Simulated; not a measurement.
Computed properties of BaHgO$_{2}$

```
Ba Hg O
1.0
     2.08010    1.20095    6.50285
    -2.08010    1.20095    6.50285
     0.00000   -2.40189    6.50285
Ba Hg O
1 1 2
Direct
  0.50000 0.50000 0.50000
  0.00000 0.00000 0.00000
  0.89839 0.89839 0.89839
  0.10161 0.10161 0.10161
```

Atom numbers follow the list: Ba1, Hg2, O3, O4.

Conventional cell: a = 4.160 Å, b = 4.160 Å, c = 19.509 Å, α = 90.00°, β = 90.00°, γ = 120.00°. Ba (atom 1) is surrounded by 6 O at 2.72 Å. Around Hg (atom 2) lie 2 O at 1.98 Å. O (atom 3) is surrounded by 1 Hg at 1.98 Å.

The cell is the one relaxed in the Materials Project (mp-3915), not relaxed further here; entries there can be hypothetical.

Spin–orbit coupling is left out, though it moves levels of the heavy atoms by tenths of an eV or more.

Levels of theory: DFT, r2SCAN, all-electron LAPW, scalar-relativistic; DFT, r2SCAN, PAW with the program's default frozen-core files, scalar-relativistic.

For LAPW: a Γ-centred 7×7×7 k mesh, Fermi–Dirac smearing of 0.02 eV, basis error target 0.5 meV/atom, no spin polarisation. PAW takes a cutoff of 500 eV at this cell (files made with PBE, cores remade for this functional). The runs share mesh, smearing and spin set-up. Values come from LAPW unless marked.

```json
{"Löwdin charges (with 0.44 e of the cell spilling out of the atomic basis, so their sizes and signs hang on that basis)": "Ba1 1.73, Hg2 1.09, O3 -1.19 e", "Pressure at this cell": "-1.48 GPa", "Stress xx, yy, zz (compression positive)": "-0.79, -0.79, -2.86 GPa", "Band gap": "2.79 eV, indirect from L (0.5, 0, 0) to Γ", "Volume per atom": "164.4 bohr³"}
```

**Question.** Give the computed value. Largest force.

**Answer.** 0.299 eV/Å on O3.

**Question.** Give the computed value. Smallest direct gap on the path.

**Answer.** 3.10 eV.

**Question.** Predict this quantity. Bader charges (from the PAW run).

**Answer.** Ba1 +1.61, Hg2 +0.74, O3 -1.18 e.

Of two timed runs behind this (inputs of 4 atoms), the shorter took 55 s of wall time and the longer 4.6 min, on one thread (processor not recorded). The program was a development build.
